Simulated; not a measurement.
Input and command of a calculation (plane waves; scalar-relativistic PAW potentials unless the input names others):

```yaml
crystal:
  lattice:
    - [3.0807633898, 0.0, 0.0]
    - [-1.5403816949, 2.6680193586, 0.0]
    - [0.0, 0.0, 7.0461749301]
  atoms:
    - { symbol: Al, position: [0.0, 0.0, 0.2752945179] }
    - { symbol: Al, position: [0.0, 0.0, 0.7247054821] }
    - { symbol: O, position: [0.3333333333, 0.6666666667, 0.1953369158] }
    - { symbol: O, position: [0.6666666667, 0.3333333333, 0.8046630842] }
    - { symbol: O, position: [0.0, 0.0, 0.5] }
basis:
  ecutwfc: "520 ev"
kpoints:
  mp_grid: { grid: [12, 12, 4] }
hamiltonian:
  xc: pbe
  dispersion: d3bj
scf:
  occupations: { method: gaussian, width: 0.05 }
  max_iter: 50
output:
  forces: true
  eigenvalues: true
  stress: true
```

```bash
dft run input.yaml --threads 1 --pin off --max-ram 2560MiB --backend cpu --events-out ev --progress --plain --runs-dir out
```

What will the program do with this input?

The program refuses it, because of a cutoff in the wrong unit (basis.ecutwfc: 420 → "520 ev"). With the sound run's settings it is accepted.

Abridged log:
```
Error: YAML parse error: error: line 13 column 12: unknown unit factor `ev` — a unit is read by its exact case: `eV` is a unit here, `ev` is not
  --> <input>:13:12
   |
11 |     - { symbol: O, position: [0.0, 0.0, 0.5] }
12 | basis:
13 |   ecutwfc: "520 ev"
   |            ^ unknown unit factor `ev` — a unit is read by its exact case: `eV` is a unit here, `ev` is not
14 | kpoints:
15 |   mp_grid: { grid: [12, 12, 4] }
   |
```